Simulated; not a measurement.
The system is Sc.

```
Sc
1.0
    -1.91721    1.91721    1.71760
     1.91721   -1.91721    1.71760
     1.91721    1.91721   -1.71760
Sc
1
Direct
  0.00000 0.00000 0.00000
```

This isn't the form of Sc at room conditions, which is hcp.

- Program: an electronic-structure code
- Task: relaxation of cell and atoms
- Functional: PBEsol
- Dispersion: D4
- Potentials or basis: built-in PAW
- Cutoff: 420 eV
- Density cutoff: 1680 eV
- k mesh: 10 × 10 × 10
- Occupations: fermi-dirac, width 0.1 eV
- Spin: collinear spin, ferromagnetic start
- Starting moments: [0.5] μB
- Hubbard terms: Sc d U = 4.0 eV

At the start: pressure 7.0 GPa; volume 25.25 Å³/atom.

Q: How do energy, volume and symmetry change on relaxing?

A: Over 4 steps the energy falls by 115.7 meV/atom and the volume is 31.24 Å³/atom (+23.7 %); space group I4/mmm (No. 139, to 0.05 Å); moment 1.32 μB per cell.

The path:
| step | energy change (eV) | largest force (eV/Å) | pressure (GPa) | volume (Å³) |
| --- | --- | --- | --- | --- |
| 1 | 0.0000 | 0.0000 | 7.02 | 25.25 |
| 2 | -0.0478 | 0.0000 | 5.07 | 26.48 |
| 3 | -0.1148 | 0.0000 | 0.48 | 30.68 |
| 4 | -0.1157 | 0.0000 | 0.04 | 31.24 |

Final structure:
```
Sc
1.0
    -2.06496    2.06496    1.83166
     2.06496   -2.06496    1.83166
     2.06496    2.06496   -1.83166
Sc
1
Direct
  0.00000 0.00000 0.00000
```

Caveat: the magnetic or orbital state may not be the lowest; the volume moved by over 15 %; pairwise dispersion overbinds metals, which lowers pressure and volume; the U is typed as a test and isn't derived for this compound; the thresholds are loose for stress.

Run time: the PBEsol+D4+U cell relaxation behind this took 2.4 min of wall time on 2 threads of Arm Neoverse V1. The host was shared with other jobs. The program was a development build.
